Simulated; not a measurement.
**K2NiO2 under changes of volume**

One of the cells (20.060 Å³/atom); the others are scaled copies at fixed shape and fractional positions:

```
Ni K O
1.0
    -1.97640    1.97640    6.41920
     1.97640   -1.97640    6.41920
     1.97640    1.97640   -6.41920
Ni K O
1 2 2
Direct
  0.00000 0.00000 0.00000
  0.34260 0.34260 0.00000
  0.65740 0.65740 0.00000
  0.13140 0.13140 0.00000
  0.86860 0.86860 0.00000
```

| Item | Value |
| --- | --- |
| Program | unnamed code |
| Functional | PBE |
| Potentials or basis | built-in PAW |
| Cutoff | 420 eV (not typed: the program's choice for these potentials) |
| k mesh | 9 × 9 × 9 |
| Occupations | fermi-dirac, width 0.05 eV |
| Spin | collinear spin, ferromagnetic start |
| Starting moments | [1.0, 0.0, 0.0, 0.0, 0.0] μB |

```csv
volume (Å³/atom),energy over the lowest point (meV/atom),pressure (GPa),gap on the mesh (eV),largest force (eV/Å)
18.856,27.26,5.4,0.84,1.495
19.257,15.52,4.0,0.85,1.120
19.658,?,?,?,?
20.060,2.23,1.4,0.87,0.455
20.461,0.00,0.4,0.87,0.179
20.862,0.29,-0.6,0.88,0.170
21.263,2.88,-1.5,0.89,0.363
```

**Question.** What does the run at 19.658 Å³/atom give?

**Answer.** Energy over the lowest point 7.30 meV/atom; pressure 2.6 GPa; gap on the mesh 0.86 eV; largest force 0.774 eV/Å.

Worked out: A Birch-Murnaghan fit of order 3 (a polynomial in V^(-2/3)) to the other rows has its minimum at 20.61 Å³/atom with B0 = V·E''(V) = 50 GPa and B' = 4.6 at fixed shape and positions, which overstates the stiffness. It gives 7.30 meV/atom at 19.658 Å³/atom, against the run's 7.30, and -dE/dV = 2.6 GPa, against 2.6. A straight line through the other rows of the gap, of slope 0.397 eV per unit of ln V, gives 0.86 eV, against the run's 0.86.

Energies are extrapolated to zero smearing.

Caveats: odd divisions of the mesh miss points on the zone boundary, where band edges often lie, so the gap on the mesh can be too wide; a cell with one magnetic atom can't hold antiferromagnetic order, which such compounds often take; forces of over 1 eV/Å show positions far from the minimum, so gaps and moduli don't describe the material at rest (some runs).

A mesh can miss the band edges.

Cost: 7 timed runs behind this (PBE single point; inputs of 5 atoms) took 17 to 24 s of wall time each (median 20 s), on 2 threads of Intel Xeon at 2.7 GHz. Launch command: `dft run input.yaml --threads 2 --pin off --max-ram 5120MiB --backend cpu --events-out ev --progress --plain --runs-dir out`. The hosts were shared, and the program was a development build.
